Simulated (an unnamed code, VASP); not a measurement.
## NbH2: VASP beside the unnamed code

```
Nb H
1.0
     0.00000    2.29661    2.29661
     2.29661    0.00000    2.29661
     2.29661    2.29661    0.00000
Nb H
1 2
Direct
  0.00000 0.00000 0.00000
  0.75000 0.75000 0.75000
  0.25000 0.25000 0.25000
```

Change from the starting cell: volume scaled by 1.02.

Alike in both runs: task single point; functional PBE; k mesh 10 × 10 × 10; occupations fermi-dirac, width 0.05 eV; no spin polarisation.

|  | VASP | unnamed code |
| --- | --- | --- |
| version | VASP 6.6.1 | unnamed code |
| potentials or method | VASP PAW PBE potentials, release 64 (Nb_sv, H) | unnamed-code PAW |
| plane-wave cutoff (eV) | 520 | 420 |
| valence electrons in the cell | 15 | 15 |

The unnamed code gave:

- gap on the k mesh at the Fermi level (eV): none
- pressure (GPa): -3.8

What did VASP give for the same quantities?

gap on the k mesh at the Fermi level (eV): none; pressure (GPa): -4.2.

A gap of «none» marks a metal or a gap that the smearing closes.

How long it took:

- unnamed code: 0.91 s of wall time on 2 threads of an Arm Neoverse N1, started by `dft run input.yaml --threads 2 --pin off --max-ram 5120MiB --backend cpu --events-out ev --progress --plain --runs-dir out`.

Each time is that of a single run on a shared host, so it is rough. A run may also have computed things that aren't shown. The unnamed code was a development build. These times show the scale of the cost.
